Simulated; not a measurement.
# NaVS2 (R3m): one cell, many starting occupations (series 2), part 3 of 3

Aim: start the open shells of NaVS2 (R3m) from different occupation matrices at one fixed cell, and see in which states the SCF ends. Cell and atoms stay fixed.

DFT r²SCAN+U (U_eff = 3 eV on V d), plane waves, PAW.

## Step 4: Random orbitals: fully mixed, one electron more

Input file input.yaml:

```yaml
crystal:
  lattice:
    - [1.67299999, 0.965907, 7.00667088]
    - [-1.67299999, 0.965907, 7.00667088]
    - [0.0, -1.93181399, 7.00667088]
  atoms:
    - { symbol: Na, position: [0.83, 0.83, 0.83] }
    - { symbol: V, position: [0.0, 0.0, 0.0], spin: 3.0 }
    - { symbol: S, position: [0.61, 0.61, 0.61] }
    - { symbol: S, position: [0.4, 0.4, 0.4] }
basis:
  ecutwfc: 500
  ecutrho_ratio: 4
kpoints:
  mp_grid: { grid: [7, 7, 7] }
hamiltonian:
  xc: r2scan
  hubbard:
    sites:
      - { site: 1, l: d, u_eff: 3.0, starting_ns: [{ spin: up, occupation_matrix: s1up }, { spin: down, occupation_matrix: s1down }] }
    occupation_matrices:
      s1up:
        matrix:
          - [0.84944, -0.06072, -0.10624, 0.0385, -0.28904]
          - [-0.06072, 0.70993, -0.36264, -0.20983, -0.01427]
          - [-0.10624, -0.36264, 0.45995, -0.27485, -0.07783]
          - [0.0385, -0.20983, -0.27485, 0.72874, 0.22346]
          - [-0.28904, -0.01427, -0.07783, 0.22346, 0.20194]
      s1down:
        matrix:
          - [0.02, 0.0, 0.0, 0.0, 0.0]
          - [0.0, 0.02, 0.0, 0.0, 0.0]
          - [0.0, 0.0, 0.02, 0.0, 0.0]
          - [0.0, 0.0, 0.0, 0.02, 0.0]
          - [0.0, 0.0, 0.0, 0.0, 0.02]
    ns_hold: { iters: 12 }
scf:
  occupations: { method: gaussian, width: 0.05 }
  lower_state_search: "off"
  max_iter: 150
output:
  forces: true
  stress: true
  eigenvalues: true
  populations: true
  hubbard: { sites: [{ site: 1, l: d }] }
magnetization:
  spin_polarized: true
```

The typed matrices are held for 12 cycles.

Started as:

```console
dft run input.yaml --threads 4 --pin off --max-ram 6144MiB --backend cpu --events-out ev --progress --plain --runs-dir out
```

The log of the run:

```text
Warning: crystal.symmetry: narrowed to the stabiliser of the occupation matrices — unitary ops 6 → 1; lowered by the specified shell (site 1, l: d); largest admitted image defect 2.2e-16, smallest excluded 2.1e-1 — at a splitting's scale: the group the occupation matrices' own texture admits
Warning: RAYON_NUM_THREADS=4 ignored (pool sized by the plan → 4); use --threads N
basis.fft_grid_basis auto: the FFT boxes are laid along the combinations [[1, 0, -1], [0, 1, -1], [0, 0, 1]] of the cell's own vectors, 3.346, 3.346 and 7.268 Å long. The dense box has 25×25×54 points. Along the cell's own vectors, as sized, it would have 54×54×54, 4.67 times as many. Of the 6 symmetry operations that the crystal satisfies within crystal.symmetry.tolerance (time reversal apart; of a slab, those that keep its plane) the dense box along the cell's own vectors carries 6, and the one as laid loses 4 of those. basis.fft_grid_basis: typed keeps the cell's own vectors: state it where this run's energies or levels are differenced outside the engine with another run's, or held beside a run that keeps those vectors.
Na: projections on atomic orbitals take those of the free atom [He] 2s2 2p6 3s1, of charge +0.00 (hamiltonian.pseudopotentials.projection_atoms); the dataset's partial waves leave at most 1.8e-8 of an orbital's norm unspanned inside its sphere
V: projections on atomic orbitals take those of the free atom [Ne] 3s2 3p6 3d3 4s2, of charge +0.00 (hamiltonian.pseudopotentials.projection_atoms); the dataset's partial waves leave at most 5.8e-7 of an orbital's norm unspanned inside its sphere
S: projections on atomic orbitals take those of the free atom [Ne] 3s2 3p4, of charge +0.00 (hamiltonian.pseudopotentials.projection_atoms); the dataset's partial waves leave at most 1.6e-7 of an orbital's norm unspanned inside its sphere
Engine: dft, aarch64-unknown-linux-gnu
Pseudopotentials: kind: paw
Pseudopotential: Na, paw, valence charge 9, recommended cutoff 500 eV (meta_gga), Na.paw
Pseudopotential: V, paw, valence charge 13, recommended cutoff 500 eV (meta_gga), V.paw
Pseudopotential: S, paw, valence charge 6, recommended cutoff 500 eV (meta_gga), S.paw
Functional definition: r2SCAN
  parameter k0 = 0.174
  parameter k1 = 0.065
  parameter a1 = 4.9479
  exchange = r2scan_x(k0 = k0, k1 = k1, a1 = a1)
  correlation = r2scan_c
Crystal: 4 atoms, lattice volume = 67.935 Å³
Basis set: ecut = 500 eV, 1705 PW (Γ), FFT grids on a1−a3, a2−a3, a3, exchange–correlation on 100×100×216 points (64 copies of the dense FFT grid, shifted against one another)
Bands: 23, of which v1, the nominal top of the filled ones, is band 17 counted from 1 (16 counted from 0)
Symmetry: 1 space group operations
k-points: 172 of 343 (time reversal used)
Non-local potential: Na, projectors of the file, l = 0: 3, l = 1: 2, l = 2: 1
Non-local potential: V, projectors of the file, l = 0: 3, l = 1: 2, l = 2: 3, l = 3: 1
Non-local potential: S, projectors of the file, l = 0: 2, l = 1: 2, l = 2: 2
PAW form: soft (Blöchl's): semilocal exchange-correlation on the pseudo side does not see the compensation charge
PAW frozen core: Na, regenerated for the run's functional (the file was generated under x = pbe(κ = 0.804, μ = 0.2195149727645171), c = pbe(β = 0.06672455060314922))
PAW frozen core: V, regenerated for the run's functional (the file was generated under x = pbe(κ = 0.804, μ = 0.2195149727645171), c = pbe(β = 0.06672455060314922))
PAW frozen core: S, regenerated for the run's functional (the file was generated under x = pbe(κ = 0.804, μ = 0.2195149727645171), c = pbe(β = 0.06672455060314922))
PAW one-centre angular grid: Na, 302 points (default); XC on 339 of its mesh's 2595 points in the sphere
PAW one-centre angular grid: V, 590 points (default); XC on 160 Gauss nodes
PAW one-centre angular grid: S, 302 points (default); XC on 160 Gauss nodes
Initial density: superposition of atomic densities (chi_scale 0.1, normalization cell, long waves kept (reshape's long-wave potential 0.35 eV rms))
Starting moments: Σ|m| = 3 μB on 1 of 4 sites
Initial wavefunctions: pseudopotential atomic-orbital guess
Functional: x = r2scan, c = r2scan; τ floored in thin density (d = 2e-4 eV/Å³)
SCF iter   1: F=—  HF=-6218.206144 eV  |F-HF|=—  |Δ(HF+E_count)|=         —  Δρ=5.26e-2 (↑5.26e-2 ↓4.28e-2)  dr2=2.16e0  dr2_τ=6.85e-2  dr2_m=8.83e-1  M=2.000 μB ∫|m|=2.616 μB  β_m=0.30  ethr=3.10e-3  ⟨swp⟩=5.5  Hψ=33895  notcnv=0
preconditioner: auto → Kerker (q_TF=auto, 2.431 Å⁻¹)  [metal: Δε(μ)=0.027 eV  Ē_g=9.681 eV  σ=0.050 eV  W_gap=0.29  n_scr=16 (ndim 8)  ℏωp=19.1 eV  f_vac=0.000  D(μ)=0.44/eV (n_scr^D=2)]
spin=Collinear: Kerker preconditioning applied to the charge; magnetization (m = ρ↑ − ρ↓) channel mixes plain (no charge-response kernel on spin).
SCF iter   2: F=—  HF=-6218.626120 eV  |F-HF|=—  |Δ(HF+E_count)|=   4.20e-1  Δρ=3.76e-2 (↑3.76e-2 ↓3.10e-2)  dr2=1.29e0  dr2_τ=2.48e-2  dr2_m=4.58e-1  M=2.000 μB ∫|m|=2.609 μB  β_m=0.30  ethr=3.10e-3  ⟨swp⟩=2.5  Hψ=13571  notcnv=0  defer=453  κ⁻¹=1.0e0(r=1)
SCF iter   3: F=—  HF=-6218.672750 eV  |F-HF|=—  |Δ(HF+E_count)|=   4.66e-2  Δρ=2.16e-2 (↑1.80e-2 ↓2.16e-2)  dr2=1.72e-1  dr2_τ=9.13e-3  dr2_m=2.11e-1  M=2.000 μB ∫|m|=2.640 μB  β_m=0.30  ethr=3.10e-3  ⟨swp⟩=2.3  Hψ=14802  notcnv=0  defer=453  κ⁻¹=3.7e-3(r=2)
SCF iter   4: F=—  HF=-6218.791663 eV  |F-HF|=—  |Δ(HF+E_count)|=   1.19e-1  Δρ=1.51e-2 (↑1.51e-2 ↓1.51e-2)  dr2=7.53e-2  dr2_τ=5.42e-3  dr2_m=1.30e-1  M=2.000 μB ∫|m|=2.612 μB  β_m=0.30  ethr=5.05e-4  ⟨swp⟩=2.9  Hψ=15653  notcnv=0  defer=441  κ⁻¹=3.1e-3(r=3)
SCF iter   5: F=—  HF=-6218.859104 eV  |F-HF|=—  |Δ(HF+E_count)|=   6.74e-2  Δρ=1.15e-2 (↑1.15e-2 ↓1.11e-2)  dr2=2.71e-2  dr2_τ=3.19e-3  dr2_m=7.36e-2  M=2.000 μB ∫|m|=2.606 μB  β_m=0.30  ethr=2.21e-4  ⟨swp⟩=2.8  Hψ=13827  notcnv=0  defer=439  κ⁻¹=2.1e-3(r=4)
SCF iter   6: F=—  HF=-6218.903798 eV  |F-HF|=—  |Δ(HF+E_count)|=   4.47e-2  Δρ=8.36e-3 (↑7.36e-3 ↓8.36e-3)  dr2=4.71e-3  dr2_τ=1.56e-3  dr2_m=3.73e-2  M=2.000 μB ∫|m|=2.616 μB  β_m=1.00  ethr=7.96e-5  ⟨swp⟩=2.7  Hψ=15160  notcnv=0  defer=422  κ⁻¹=6.6e-5(r=5)
SCF iter   7: F=—  HF=-6218.947665 eV  |F-HF|=—  |Δ(HF+E_count)|=   4.39e-2  Δρ=1.36e-3 (↑1.36e-3 ↓1.17e-3)  dr2=7.83e-4  dr2_τ=7.35e-5  dr2_m=7.73e-4  M=2.000 μB ∫|m|=2.630 μB  β_m=0.30  ethr=1.39e-5  ⟨swp⟩=2.1  Hψ=15513  notcnv=0  defer=403  κ⁻¹=2.6e-6(r=6)
SCF iter   8: F=—  HF=-6218.951493 eV  |F-HF|=—  |Δ(HF+E_count)|=   3.83e-3  Δρ=1.14e-3 (↑1.14e-3 ↓9.08e-4)  dr2=3.58e-4  dr2_τ=2.18e-5  dr2_m=5.81e-4  M=2.000 μB ∫|m|=2.624 μB  β_m=1.20  ethr=2.30e-6  ⟨swp⟩=2.1  Hψ=14013  notcnv=0  defer=387
Mixer restart at iter 8: flushing history
spin-set hold released at iteration 8 (site moments contracting): the magnetisation degrees of freedom join the quasi-Newton model from the next iteration; the mixer history was flushed
SCF iter   9: F=—  HF=-6218.953588 eV  |F-HF|=—  |Δ(HF+E_count)|=   2.09e-3  Δρ=3.82e-4 (↑3.82e-4 ↓2.92e-4)  dr2=3.23e-4  dr2_τ=3.91e-6  dr2_m=1.02e-5  M=2.000 μB ∫|m|=2.623 μB  β_m=1.20  ethr=1.05e-6  ⟨swp⟩=2.0  Hψ=13421  notcnv=0  defer=387  κ⁻¹=1.0e0(r=1)
[... 39 lines left out ...]
SCF iter  48: F=-6219.773945 eV  HF=-6219.773941 eV  |F-HF|=4.15e-6  |Δ(HF+E_count)|=   1.33e-4  Δρ=5.49e-5 (↑5.49e-5 ↓2.95e-5)  dr2=1.55e-6  dr2_τ=2.72e-8  dr2_m=2.06e-7  M=2.000 μB ∫|m|=2.240 μB  β_m=1.20  ethr=5.34e-9  ⟨swp⟩=3.2  Hψ=19112  notcnv=0  defer=369  κ⁻¹=2.0e-3(r=8)
SCF iter  49: F=-6219.773984 eV  HF=-6219.773981 eV  |F-HF|=2.95e-6  |Δ(HF+E_count)|=   3.98e-5  Δρ=4.38e-5 (↑4.38e-5 ↓2.78e-5)  dr2=1.37e-6  dr2_τ=1.70e-8  dr2_m=5.94e-8  M=2.000 μB ∫|m|=2.240 μB  β_m=1.20  ethr=4.55e-9  ⟨swp⟩=2.6  Hψ=14756  notcnv=0  defer=369  κ⁻¹=3.6e-3(r=8)
SCF iter  50: F=-6219.774047 eV  HF=-6219.774045 eV  |F-HF|=2.30e-6  |Δ(HF+E_count)|=   6.44e-5  Δρ=4.56e-5 (↑4.56e-5 ↓2.26e-5)  dr2=1.20e-6  dr2_τ=1.79e-8  dr2_m=1.77e-7  M=2.000 μB ∫|m|=2.239 μB  β_m=1.20  ethr=4.02e-9  ⟨swp⟩=3.1  Hψ=18955  notcnv=0  defer=369  κ⁻¹=7.1e-3(r=8)
SCF iter  51: F=-6219.774056 eV  HF=-6219.774056 eV  |F-HF|=8.00e-7  |Δ(HF+E_count)|=   1.05e-5  Δρ=2.47e-5 (↑2.47e-5 ↓1.87e-5)  dr2=8.38e-7  dr2_τ=5.70e-9  dr2_m=1.02e-8  M=2.000 μB ∫|m|=2.239 μB  β_m=1.20  ethr=3.52e-9  ⟨swp⟩=2.4  Hψ=14297  notcnv=0  defer=369  κ⁻¹=9.4e-3(r=8)
SCF iter  52: F=-6219.774079 eV  HF=-6219.774076 eV  |F-HF|=3.39e-6  |Δ(HF+E_count)|=   2.02e-5  Δρ=6.45e-5 (↑6.45e-5 ↓1.08e-5)  dr2=1.04e-6  dr2_τ=4.07e-8  dr2_m=6.18e-7  M=2.000 μB ∫|m|=2.239 μB  β_m=1.20  ethr=2.46e-9  ⟨swp⟩=3.3  Hψ=19419  notcnv=0  defer=369  κ⁻¹=4.4e-3(r=8)
SCF iter  53: F=-6219.774078 eV  HF=-6219.774077 eV  |F-HF|=6.51e-7  |Δ(HF+E_count)|=   1.45e-6  Δρ=2.71e-5 (↑2.71e-5 ↓9.39e-6)  dr2=3.51e-7  dr2_τ=7.56e-9  dr2_m=8.52e-8  M=2.000 μB ∫|m|=2.239 μB  β_m=1.20  ethr=2.46e-9  ⟨swp⟩=2.3  Hψ=13722  notcnv=0  defer=369  κ⁻¹=1.1e-3(r=8)
SCF iter  54: F=-6219.774078 eV  HF=-6219.774078 eV  |F-HF|=2.57e-7  |Δ(HF+E_count)|=   9.53e-7  Δρ=1.58e-5 (↑1.58e-5 ↓8.34e-6)  dr2=2.26e-7  dr2_τ=2.66e-9  dr2_m=1.97e-8  M=2.000 μB ∫|m|=2.239 μB  β_m=1.20  ethr=1.03e-9  ⟨swp⟩=2.2  Hψ=13468  notcnv=0  defer=369  κ⁻¹=1.0e-3(r=8)
SCF iter  55: F=-6219.774080 eV  HF=-6219.774080 eV  |F-HF|=2.67e-8  |Δ(HF+E_count)|=   2.17e-6  Δρ=1.05e-5 (↑1.05e-5 ↓6.16e-6)  dr2=9.19e-8  dr2_τ=1.34e-9  dr2_m=1.10e-8  M=2.000 μB ∫|m|=2.239 μB  β_m=1.20  ethr=2.94e-10  ⟨swp⟩=8.8  Hψ=41771  notcnv=0  κ⁻¹=8.7e-4(r=8)
SCF iter  56: F=-6219.774081 eV  HF=-6219.774081 eV  |F-HF|=8.19e-8  |Δ(HF+E_count)|=   4.14e-7  Δρ=8.03e-6 (↑8.03e-6 ↓4.85e-6)  dr2=4.18e-8  dr2_τ=1.00e-9  dr2_m=3.85e-9  M=2.000 μB ∫|m|=2.239 μB  β_m=1.20  ethr=2.70e-10  ⟨swp⟩=5.1  Hψ=30382  notcnv=0  κ⁻¹=8.7e-4(r=8)
SCF iter  57: F=-6219.774081 eV  HF=-6219.774081 eV  |F-HF|=5.02e-8  |Δ(HF+E_count)|=   8.28e-8  Δρ=6.37e-6 (↑6.37e-6 ↓4.26e-6)  dr2=2.36e-8  dr2_τ=5.60e-10  dr2_m=1.55e-9  M=2.000 μB ∫|m|=2.239 μB  ethr=1.23e-10  ⟨swp⟩=5.0  Hψ=29872  notcnv=0
WARN: hamiltonian.hubbard: on 1 of 2 specified blocks the occupation matrix of this SCF's result fails the test of the specified filling. At site 1 ↑ (sites count from 0 in the list of atoms of the cell that this SCF solves) the least filled combination of the orbitals specified full has occupation 0.306, and the fullest combination of the orbitals specified empty has occupation 0.430; the filling counts as kept where the first is at least 0.75 and exceeds the second by more than 0.25. The state of this SCF's result may not hold the specified filling, though these bounds can also misjudge a state that does. This warning does not say which state is lower in energy, or whether the specified filling is a self-consistent state at all; see hamiltonian.hubbard.sites[].starting_ns, Limitations, and scf.initial_density.shell_occupations in the input reference
SCF 1 converged in 57 iterations: F = -6219.774081 eV  dr2 = 2.36e-8
this state was not tested for a lower state beside it, because the mixer in use, unlike msr1, does not test its closes by its own steps (another_mixer; see scf.mixing.algorithm and scf.lower_state_search)
SCF converged after 57 iterations
Magnetization: 2.0000 μB (18.0000 up, 16.0000 down)
Absolute magnetization: 2.2384 μB (∫|ρ↑−ρ↓|, with the PAW one-centre terms)
Spin contamination: 0.0301 ħ² per cell (⟨S²⟩ above its minimum at these occupations)
Per-site moments (μB) at R_I (Å): [(0.007976174729129254, 1.1565210743099332), (1.679416837268704, 0.9361755996102122), (-0.028900437579021665, 0.9361755996102122), (-0.03361798036720298, 0.9844537647932349)]
Free energy (F): -6219.774081 eV
Harris-Foulkes:  -6219.774081 eV  (|F-HF|=5.02e-8)
Internal energy: -6219.774081 eV  (E = F + TS)
E sigma→0 (E₀):  -6219.774081 eV
Fermi energy:    8.914478 eV
--- Per-component energies (eV) ---
  E_band       = -436.625901
  E_kinetic    = 680.858701
  E_local      = -3054.579770  (includes V_loc(G=0)·N_el)
  E_nonlocal   = 129.679220
  E_hartree    = 1243.715778
  E_xc         = -351.587231
  E_vxc        = -434.300789  (∫ρ·V_xc dr)
  E_hubbard    = 1.884520  (on-site DFT+U / exact-exchange correction)
  E_vhub       = -1.666198  (the Hubbard potential's part of the band-sum identity)
  E_paw        = -2610.307741  (= ΣΔE_a)
  E_vpaw       = -269.956217  (= ΣTr[D̂ρ^β])
  E_aug_tail   = 0.000188  (compensation charges beyond the density's cutoff)
  E_vtau       = 25.905696  (kinetic-family band-sum trace: ∫τ·v_τ [+ j·A + Jᵃ·Aᵃ] dr)
  E_ewald      = -2258.926165
  E_core_change = -0.511582  (= ΣΔE_core)
  E_smearing   = -0.000000  (= −TS)
  E_closure    = -0.000000  (closes the sum)
  Σ components = -6219.774081   (vs F -6219.774081, Δ=0.00e0)
--- Specified on-site occupations, and those of the state reported ---
  electrons in the specified blocks: 3.0500 specified, 3.6234 found
  site 1 (l=d) ↑: largest change of an orbital's occupation 0.6725; electrons 2.9500 specified, 2.8319 found; spectral distance 0.6714
  site 1 (l=d) ↓: largest change of an orbital's occupation 0.2642; electrons 0.1000 specified, 0.7915 found; spectral distance 0.3821
--- Forces (eV/Å), atoms counted from 1 ---
  atom   1  Na     0.00238589    -0.00138635     0.19869888
  atom   2  V      0.03660505    -0.02137081     2.08983684
  atom   3  S     -0.11979594     0.06987809    -3.70941515
  atom   4  S      0.08081687    -0.04710531     1.42087211
  max |Σ_I F_I| component: 1.56e-5 eV/Å
--- Stress (GPa, compression-positive) ---
       22.098939      -0.998896       0.586937
       -0.999237      20.922968      -0.342290
        0.587332      -0.342475       8.874361
  P = ⅓ Tr σ = 17.2988 GPa (172.988 kbar)
--- Band table (eV; the first three rows and the last of 344) ---
  k-point 0 ↑: bands = ["-58.9961", "-46.1974", "-31.8253", "-31.7915", "-31.7039", "-16.6056", "-16.6046", "-16.5761", "-6.4722", "-4.7208", "1.9298", "4.0071", "5.2511", "6.3549", "7.0090", "7.1895", "8.3973", "8.4410", "9.3484", "11.7673", "12.1075", "12.8013", "14.9767"]
  k-point 1 ↑: bands = ["-58.9943", "-46.1965", "-31.8309", "-31.8054", "-31.7039", "-16.6207", "-16.6082", "-16.5728", "-6.1998", "-4.6221", "2.2477", "3.6208", "5.1754", "6.1459", "6.6369", "7.1846", "7.7045", "8.1625", "9.8933", "11.4265", "12.1921", "12.4918", "16.0099"]
  k-point 2 ↑: bands = ["-58.9906", "-46.1943", "-31.8582", "-31.8233", "-31.7022", "-16.6547", "-16.6159", "-16.5655", "-5.4921", "-4.3969", "2.8336", "3.1612", "4.4074", "5.3197", "6.2790", "6.7707", "7.3737", "7.7556", "10.1879", "11.4521", "12.3373", "12.6386", "15.5403"]
  k-point 171 ↓: bands = ["-56.7236", "-46.1898", "-30.0043", "-29.5905", "-28.8871", "-16.6771", "-16.6185", "-16.5553", "-4.7118", "-4.2285", "2.7785", "3.6335", "5.2497", "5.7207", "5.8686", "6.6991", "10.5550", "12.0302", "12.5341", "12.9255", "13.4001", "13.9318", "14.8666"]
Occupation matrices written to <dir>
--- Löwdin populations: 4 sites ---
  site symbol       q [e]    m [muB]
     0     Na      8.3343     0.0219
     1      V     12.1113     2.0675
     2      S      6.6383    -0.0626
     3      S      6.7389    -0.0604
  spilling = 0.005212 (of n_electrons = 34.000000)
--- Occupation matrices: 1 shell (run DFT+U table (all-electron-ortho-atomic); ε = 2.00e-2, under-converged) ---
  V1 d_3D: site group C3v (3m)
  V1 d_3D up     Tr n = 2.8319  λ = 0.146 0.343 0.395 0.969 0.979  [xy 0.57 (T2g 0.99) E(1.00) | xz 0.56 (Eg 0.98) E(0.99) | yz 0.60 (Eg 0.98) E(1.00) | 2× z2 0.50 (T2g 0.98) E(0.50)]
  V1 d_3D dn     Tr n = 0.7915  λ = 0.063 0.073 0.094 0.277 0.284  [2× z2 0.50 (T2g 1.00) E(0.50) | xy 0.50 (T2g 1.00) E(1.00) | 2× xz 0.33 (Eg 1.00) E(1.00)]
  specified occupation → V1 d_3D up: matrix, ‖Δ‖_F = 0.9373, Tr Δ = +0.1181, displaced = 0.8890, d_λ = 0.6714; orbital distance = 1.5138
  specified occupation → V1 d_3D dn: matrix, ‖Δ‖_F = 0.3821, Tr Δ = -0.6915, displaced = 0.3458, d_λ = 0.3821; orbital distance = 0.0000
  Tr n, λ and their labels are of the run-group-symmetrised matrices; stabiliser: 1 of 12 elements of G0×{1,Θ} (closed), max defect 5.1e-16 at τ = 4.9e-3
```

Wall time 3.2 min (4 threads of Arm Neoverse V1, shared host); peak memory 1 GiB.

Result: a gap on the mesh of 0.87 eV, pressure 17.3 GPa, moments in spheres V 1.68 μB, largest force component 3.71 eV/Å, 1 symmetry operation imposed. The program reports that the typed filling wasn't kept.

How the shells are filled (orbitals counted by the eigenvalues of the occupation matrices):

```tsv
shell	channel	electrons	over 0.8	0.2 to 0.8	under 0.2
V 3d (atom 2)	up	2.83	2	2	1
V 3d (atom 2)	down	0.79	0	2	3
```

## Step 5: Results

What follows sums up all 3 parts.

Energies count from the lowest free state and have the smearing extrapolated to zero.

| start | energy (meV/atom) | gap (eV) | pressure (GPa) | largest moment (μB) | SCF cycles | time |
| --- | --- | --- | --- | --- | --- | --- |
| random orbitals: fully mixed, one electron more | 0.0 | 0.87 | 17.3 | 1.68 | 57 | 3.2 min |
| random orbitals: fully mixed, first filling | 0.0 | 0.87 | 17.3 | 1.68 | 51 | 3.6 min |
| natural orbitals of the symmetric run, filled by rank (earlier series) | 11.6 | 0.89 | 17.6 | 1.66 | 29 | 41 s |
| random orbitals: single harmonics, first filling | 11.6 | 0.89 | 17.6 | 1.66 | 28 | 29 s |

The 4 free runs end at 2 energies more than 1 meV/atom apart (states closer than that can still differ), spread over 12 meV/atom; the lowest came from «random orbitals: fully mixed, one electron more» and 1 more start. Forces are 3.4 eV/Å or more in the runs compared: the fixed geometry is far from relaxed. The lowest state found need not be the ground state, and the geometry wasn't relaxed for any of them.
